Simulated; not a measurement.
# Ti3O: competing structures

Method: DFT r2SCAN, scalar-relativistic, plane waves, PAW. Settings: cutoff 500 eV, Γ-centred meshes no coarser than 0.19 Å⁻¹ for metals and 0.3 Å⁻¹ for insulators (2π included), Gaussian smearing.

These are static lattice energies at zero pressure. The comparison covers the computed candidates alone. The k mesh leaves about 4 meV/atom of noise in metals. The magnetic state reached may not be the lowest. Magnetic atoms first started from parallel or listed moments, and other orders weren't tried. A dash marks a run without spin. The functional can misorder magnetic and non-magnetic phases.

| # | started from | space group | atoms | V (Å³/atom) | ΔE (meV/atom) | gap on mesh (eV) | net m per atom / largest site m (μB) |
| --- | --- | --- | --- | --- | --- | --- | --- |
| 1 | database cell | P-31c (No. 163) | 16 | 13.5 | 0 | 0.00 | - |
| 2 | database cell | P6_3/mcm (No. 193) | 8 | 13.8 | 111 | 0.00 | - |
| 3 | Li3N type | P6/mmm (No. 191) | 4 | 15.6 | 922 | 0.00 | 0.63 / 1.23 |

The lowest structure: Space group P-31c (No. 163), trigonal, a = 5.133 Å, c = 9.470 Å. Ti has 2 O at 2.11 Å; O on Wyckoff site d (2 atoms of the primitive cell) has 6 Ti at 2.11 Å; O on Wyckoff site a (2 atoms of the primitive cell) has 6 Ti at 2.11 Å. Its energy against the elements is -1.52 eV/atom. Formation energies are uncorrected and refer to the lowest elemental structures computed at the same level (O₂ as a molecule).

```xyz
16
Lattice="5.1325 0.0000 0.0000 -2.5663 4.4449 0.0000 0.0000 0.0000 9.4698" Properties=species:S:1:pos:R:3 pbc="T T T"
Ti    1.6970    0.0290    1.1115
Ti    4.2589    1.4552    1.1115
Ti    1.7429    2.9608    1.1115
Ti    3.3897    2.9608    3.6234
Ti    3.4355    0.0290    3.6234
Ti    0.8736    1.4552    3.6234
Ti    0.8693    4.4159    8.3583
Ti   -1.6927    2.9897    8.3583
Ti    0.8234    1.4841    8.3583
Ti   -0.8234    1.4841    5.8463
Ti   -0.8693    4.4159    5.8463
Ti    1.6927    2.9897    5.8463
O     2.5663    1.4816    2.3674
O     0.0000    2.9633    7.1023
O     0.0000    0.0000    2.3674
O     0.0000    0.0000    7.1023
```

The second: Space group P6_3/mcm (No. 193), hexagonal, a = 5.128 Å, c = 4.854 Å. Ti has 2 O at 2.08 Å; O is coordinated by 6 Ti at 2.08 Å and 2 O at 2.43 Å.

Run times: 5 of the runs behind this (inputs of 2 to 16 atoms) took 15 s to 5.7 min of wall time each (median 88 s), on 1 to 4 threads of various Arm Neoverse and Intel Xeon processors (where recorded). Launch command of the longest: `dft run input.yaml --threads 4 --pin off --max-ram 10240MiB --backend cpu --events-out ev --progress --plain --runs-dir out`. Some hosts were shared, so the times are rough. The program was a development build.
